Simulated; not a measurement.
## MgH8I2O10, one structure, two calculations

Cell: a computed structure from the Materials Project (it need not be an observed phase), taken as it stands.

Space group P2_1/c (No. 14); a = 8.4354, b = 6.7016, c = 8.5382 Å, β = 100.09°.

```csv
site,Wyckoff,site symmetry,x,y,z
Mg,2b,-1,0.5000,0.5000,0.5000
H3,4e,1,0.7716,0.2269,0.0559
H7,4e,1,0.7636,0.1179,0.2222
H9,4e,1,0.6513,0.9988,0.7564
H13,4e,1,0.4897,0.1181,0.6863
I,4e,1,0.1634,0.3226,0.9681
O23,4e,1,0.6188,0.7225,0.9791
O25,4e,1,0.7319,0.3935,0.6054
O29,4e,1,0.5594,0.4277,0.2861
O33,4e,1,0.1542,0.3861,0.7587
O37,4e,1,0.8377,0.4257,0.9438
```

One atom of each set is listed.

First run. All values are calculated (DFT, PBE, plane waves and PAW, scalar-relativistic, 420 eV cutoff, Γ-centred 3×4×3 k-points, Fermi–Dirac smearing 0.02 eV), not measured.

| site | V_zz (10²¹ V/m²) | η |
| --- | --- | --- |
| Mg | -1.39 | 0.46 |
| H3 | 3.09 | 0.12 |
| H7 | 3.37 | 0.13 |
| H9 | 3.33 | 0.15 |
| H13 | 3.06 | 0.14 |
| I | -50.6 | 0.10 |
| O23 | 14.36 | 0.19 |
| O25 | -13.08 | 0.82 |
| O29 | -14.03 | 0.71 |
| O33 | 13.85 | 0.08 |
| O37 | 14.57 | 0.12 |

Second run. The same atoms and settings, except that the functional is r2SCAN and the cutoff is 500 eV.

**Question.** Given the first result, estimate the second.

**Answer.** 

```tsv
site	V_zz	η	change of V_zz
Mg	-1.40	0.44	-0.01
H3	2.99	0.13	-0.10
H7	3.28	0.14	-0.09
H9	3.24	0.16	-0.09
H13	2.96	0.15	-0.10
I	-53.4	0.10	-2.73
O23	15.08	0.18	+0.72
O25	-13.45	0.81	-0.37
O29	-14.30	0.72	-0.27
O33	14.55	0.09	+0.70
O37	15.37	0.11	+0.80
```

The largest change of V_zz is on I, from -50.6 to -53.4. In per cent, |V_zz| changes by +1 on Mg, -3 on H, +5 on I, +2 to +5 on O (all sites that start above 0.5).

Without spin–orbit coupling the gradients at and beside I can be off by some per cent, at some sites by more. The lattice is static: at room temperature water may turn and average the couplings of its hydrogen.
For the second run: The largest force is 0.9 eV/Å, so the atoms aren't at the calculated equilibrium and relaxing them would move these values. With these PAW files V_zz is typically within 2 to 3 % of all-electron values, but misses above 10 % occur on I.

Of two timed runs behind this (inputs of 42 atoms), the shorter took 67 s of wall time and the longer 2 min, on one thread of Intel Xeon 6975P-C (Granite Rapids). Launch command: `dft run input.yaml --threads 1 --pin off --max-ram 3072MiB --backend cpu --events-out ev --progress --plain --runs-dir out`. The hosts were shared with other jobs. The program was a development build.
